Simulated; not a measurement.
Here is a calculation.

input.yaml

```yaml
crystal:
  lattice:
    - [-1.8135, 1.8135, 3.7275]
    - [1.8135, -1.8135, 3.7275]
    - [1.8135, 1.8135, -3.7275]
  atoms:
    - { symbol: Ta, position: [0.0, 0.0, 0.0] }
    - { symbol: Ni, position: [0.5, 0.5, 0.0], spin: 2.0 }
    - { symbol: Ni, position: [0.25, 0.75, 0.5], spin: 2.0 }
    - { symbol: Ni, position: [0.75, 0.25, 0.5], spin: 2.0 }
hamiltonian:
  xc: pbesol
  pseudopotentials: { kind: paw }
magnetization:
  spin_polarized: true
  initial_magnetization: 6.0
  spin_locking: { lock_magnetization: hard }
kpoints:
  mp_grid: { grid: [9, 9, 9] }
scf:
  occupations: { method: fermi_dirac, width: 0.05 }
  lower_state_search: "off"
output:
  forces: true
  stress: true
  eigenvalues: true
  write_density: true
  write_potential: true
  elf: true
  volumetric_format: npy
```

Potentials or basis: built-in PAW.

Command:

```sh
$ dft run input.yaml --threads 2 --pin off --max-ram 5632MiB --backend cpu --events-out ev --progress --plain --runs-dir out
```

Problem. Estimate the pressure.

Solution. 16.1 GPa.

Stress tensor (GPa, compression positive):
```
17.68  0.00  0.00
 0.00 17.68  0.00
 0.00  0.00 12.93
```

Caveat: the total moment is fixed, so each spin has its own Fermi level; the PAW data sets come from PBE, with cores solved anew for the run's functional, which leaves a small shift of forces and pressure; the thresholds are loose for stress. Spin-orbit coupling is left out, which matters for the levels of Ta.

Cost: the PBEsol single point behind this (4 atoms in its input) took 17 s of wall time on 2 threads of Arm Neoverse V2, with a peak memory of 0.51 GiB. The host was shared, so the time is rough. The program was a development build.
